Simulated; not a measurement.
## Hf3Ge: equation of state with LDA

Hf3Ge:

```
CELL_PARAMETERS angstrom
-2.09397 2.09397 4.63807
2.09397 -2.09397 4.63807
2.09397 2.09397 -4.63807
ATOMIC_POSITIONS crystal
Hf 0.50000 0.50000 0.00000
Hf 0.25000 0.75000 0.50000
Hf 0.75000 0.25000 0.50000
Ge 0.00000 0.00000 0.00000
```

The cell comes from a database or a generator and needn't be the stable form of this composition.

```yaml
Program: an electronic-structure code
Task: equation of state
Functional: LDA
Potentials_or_basis: built-in PAW
Cutoff: 420 eV
Density_cutoff: 1680 eV
k_mesh: 9 × 9 × 9
Occupations: fermi-dirac, width 0.05 eV
Spin: no spin polarisation
```

| Property | Result |
| --- | --- |
| Equilibrium volume | 18.88 Å³/atom (rough: see the caveat) |
| Bulk modulus at fixed shape and positions | 130 GPa (rough) |

Energy against volume, from the lowest point:
| volume (Å³/atom) | energy (meV/atom) |
| --- | --- |
| 19.116 | 0.00 |
| 19.523 | 7.18 |
| 19.930 | 20.39 |
| 20.337 | 39.03 |
| 20.743 | 62.57 |
| 21.150 | 90.49 |
| 21.557 | 122.37 |

All runs of the series together: 2.3 min on 2 threads of Arm Neoverse N1, with other jobs on the host.

Caveat: the minimum lies near or beyond the end of the volumes run; the cell was scaled at fixed shape and fractional positions, which overstates the stiffness of a crystal with free parameters, most of all of layers and chains. The run has no spin-orbit coupling, so splittings on Hf are missing.
